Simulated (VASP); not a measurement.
Crystal: ZrSeS.

```
Zr Se S
1.0
     3.75002    0.00000    0.00000
    -1.87501    3.24762    0.00000
     0.00000    0.00000    6.23482
Zr Se S
1 1 1
Direct
  0.66667 0.33333 0.01251
  0.33333 0.66667 0.75338
  0.00000 0.00000 0.23411
```

The cell comes from a database or a generator and needn't be the stable form of this composition.

```yaml
Program: VASP 6.6.1
Task: relaxation of cell and atoms
Functional: PBE
Dispersion: D3(BJ)
Potentials_or_basis: VASP PAW PBE potentials, release 64 (Zr_sv, Se, S)
Cutoff: 600 eV
k_mesh: 9 × 9 × 6
Occupations: gaussian, width 0.02 eV
Spin: no spin polarisation
```

At the start: pressure -1.8 GPa; volume 25.31 Å³/atom.

Problem. How do energy, volume and symmetry change on relaxing?

Solution. Over 14 steps the energy falls by 16.3 meV/atom and the volume is 23.07 Å³/atom (-8.9 %); space group P3m1 (No. 156, to 0.05 Å).

The path:
```csv
step,energy change (eV),largest force (eV/Å),pressure (GPa),volume (Å³)
1,0.0000,0.1637,-1.77,75.93
2,-0.0085,0.4889,1.50,72.90
3,-0.0127,0.3624,0.25,73.98
4,-0.0214,0.2389,0.02,73.49
5,-0.0244,0.1642,-0.23,72.98
6,-0.0320,0.0619,-0.20,72.20
7,-0.0404,0.3574,0.05,69.94
8,-0.0449,0.2703,0.06,69.39
9,-0.0465,0.1177,0.14,68.32
10,-0.0471,0.1627,0.12,68.69
11,-0.0483,0.0817,0.05,68.93
12,-0.0485,0.0972,-0.11,69.42
13,-0.0488,0.0467,-0.05,69.21
14,-0.0489,0.0160,0.08,69.20
```

Final structure:
```
Zr Se S
1.0
     3.68369    0.00000    0.00000
    -1.84185    3.19017    0.00000
     0.00000    0.00000    5.88824
Zr Se S
1 1 1
Direct
  0.66667 0.33333 0.01375
  0.33333 0.66667 0.73346
  0.00000 0.00000 0.25279
```

Time and hardware: the PBE+D3(BJ) cell relaxation behind this (3 atoms in its input) took 6.7 min on one MPI rank of Intel Xeon Platinum 8488C (Sapphire Rapids). Launch command: `mpirun -np 1 vasp_std > vasp.out`. The host was shared with other jobs.
